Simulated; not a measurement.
CdAu (Pm-3m)

Method: DFT PBE, scalar-relativistic, plane waves, PAW.

Settings: cutoff 420 eV, Γ-centred mesh 12×12×12 on the computed 2-atom cell, Gaussian smearing of 0.10 eV; no spin polarisation.

The structure is relaxed at this level of theory with its symmetry kept. Whether it is the stable form of this composition wasn't checked.

```cif
data_structure
_symmetry_space_group_name_H-M 'Pm-3m'
_symmetry_Int_Tables_number 221
_cell_length_a 3.3886
_cell_length_b 3.3886
_cell_length_c 3.3886
_cell_angle_alpha 90.000
_cell_angle_beta 90.000
_cell_angle_gamma 90.000
_cell_volume 38.91
loop_
_atom_site_label
_atom_site_type_symbol
_atom_site_symmetry_multiplicity
_atom_site_Wyckoff_symbol
_atom_site_fract_x
_atom_site_fract_y
_atom_site_fract_z
_atom_site_occupancy
Cd1 Cd 1 b 0.50000 0.50000 0.50000 1
Au1 Au 1 a 0.00000 0.00000 0.00000 1
```

(1) Formation energy from the elements' standard states (uncorrected)?

(2) Density of states at the Fermi level?

(3) Bulk modulus?

(4) Its pressure derivative?

(5) Bader charges (e)?

Spin-orbit coupling is left out, which matters for the bands of heavy elements.

Results:

(1) -0.181 eV/atom.

(2) 0.53 states/eV per cell.

(3) 91 GPa.

(4) 5.8.

(5) Cd (1 in the cell) 0.51, Au (1 in the cell) -0.51.

Run times: 11 of the runs behind this took 3.6 to 25 s of wall time each (median 4.2 s), on one thread of Arm Neoverse V1 (where recorded). Of these: PBE single point (8 runs), 3.6 to 23 s each; PBE cell relaxation, 25 s. Each time covers all that its run computed. Some hosts were shared, and the program was a development build.
